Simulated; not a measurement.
This run on ThSi2Au2 needs a look.

input.yaml

```yaml
crystal:
  lattice:
    - [-2.1475, 2.1475, 5.1735]
    - [2.1475, -2.1475, 5.1735]
    - [2.1475, 2.1475, -5.1735]
  atoms:
    - { symbol: Th, position_ang: [0.0, 0.0, 0.0] }
    - { symbol: Au, position_ang: [2.1475, 0.0, 2.58675] }
    - { symbol: Au, position_ang: [0.0, 2.1475, 2.58675] }
    - { symbol: Si, position_ang: [0.0, 0.0, 6.466875] }
    - { symbol: Si, position_ang: [0.0, 0.0, 3.880125] }
hamiltonian:
  xc: lda
  pseudopotentials: { kind: nc }
kpoints:
  mp_grid: { grid: [9, 9, 9] }
scf:
  occupations: { method: tetrahedron }
  max_iter: 100
output:
  forces: true
  stress: true
magnetization:
  spin_polarized: true
  spin_orbit: true
```

Potentials or basis: as the typed override names.

Launch:

```sh
$ dft run input.yaml --threads 2 --pin off --max-ram 5120MiB --backend cpu --events-out ev --progress --plain --runs-dir out
```

Output:

```text
Error: 2 input errors — fix all and re-run
  1. inconsistent input (magnetization.spin_orbit, magnetization.noncollinear): true requires noncollinear: true — spin–orbit coupling acts on 2-spinor wavefunctions; set both flags
  2. inconsistent input (magnetization.spin_orbit, hamiltonian.pseudopotentials.kind): true requires a fully-relativistic hamiltonian.pseudopotentials.kind (nc_fr or paw_fr), or kind: all_electron without datasets and paw, which then solves Dirac's equation on LAPW. paw_fr resolves this project's PAW files (source: dft) by j as it reads them
```

Problem. Diagnose the run.

Solution. The input was rejected before any iteration. The input holds a flaw that was put in on purpose: spin-orbit coupling on scalar files (magnetization = spin_polarized True, spin_orbit True; hamiltonian.pseudopotentials = kind nc).

The LDA single point behind this (5 atoms in its input) lasted 0.02 s of wall time on 2 threads of Arm Neoverse V2. The host was shared with other jobs. The program was a development build.
